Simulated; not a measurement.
**Ga2Pt, one cell by several methods**

```yaml
crystal:
  lattice:
    - [0.00000, 2.95550, 2.95550]
    - [2.95550, 0.00000, 2.95550]
    - [2.95550, 2.95550, 0.00000]
  atoms:
    - { symbol: Ga, position: [0.25000, 0.25000, 0.25000] }
    - { symbol: Ga, position: [0.75000, 0.75000, 0.75000] }
    - { symbol: Pt, position: [0.00000, 0.00000, 0.00000] }
```

Atom numbers follow the list: Ga1, Ga2, Pt3.

The geometry is COD entry 9009033, unchecked; take it as a test cell.

Spin–orbit coupling is left out, though it moves levels of the heavy atoms by tenths of an eV or more.

Methods: DFT, PBE, PAW with the program's default frozen-core files, scalar-relativistic; DFT, PBE, all-electron PAW with datasets made for the crystal, scalar-relativistic; DFT, PBE, all-electron LAPW, scalar-relativistic.

For PAW: a Γ-centred 12×12×12 k mesh, Fermi–Dirac smearing of 0.05 eV, cutoff 420 eV, no spin polarisation. The crystal-made all-electron datasets (AE datasets) take a cutoff of 300 eV at this cell. LAPW targets a basis error of 1 meV/atom. The runs share mesh, smearing and spin set-up. Plane-wave (PAW) pressures include the program's estimate of the Pulay term.

Stress and pressure are positive in compression.

Levels count from the Fermi level.

```json
{"quantity": "pressure (GPa)", "PAW": "6.24", "AE datasets": "6.27", "LAPW": "6.27"}
{"quantity": "highest filled level at W (eV)", "PAW": "-0.958", "AE datasets": "-0.958", "LAPW": "-0.957"}
{"quantity": "lowest empty level at W (eV)", "PAW": "4.908", "AE datasets": "4.910", "LAPW": "4.910"}
{"quantity": "highest filled level at U (eV)", "PAW": "-0.715", "AE datasets": "-0.716", "LAPW": "-0.716"}
{"quantity": "lowest empty level at U (eV)", "PAW": "2.771", "AE datasets": "2.773", "LAPW": "2.773"}
{"quantity": "highest filled level at X (eV)", "PAW": "-1.865", "AE datasets": "-1.865", "LAPW": "-1.865"}
{"quantity": "lowest empty level at X (eV)", "PAW": "1.909", "AE datasets": "1.912", "LAPW": "1.912"}
```

PAW's pressure differs from the LAPW value by -0.03 GPa. Datasets made for the crystal and LAPW share parts of one code, so their agreement isn't an independent check.

Run times: 3 timed runs behind this (inputs of 3 atoms) took 29 s to 1.7 min of wall time each, on one thread (processor not recorded). The program was a development build.
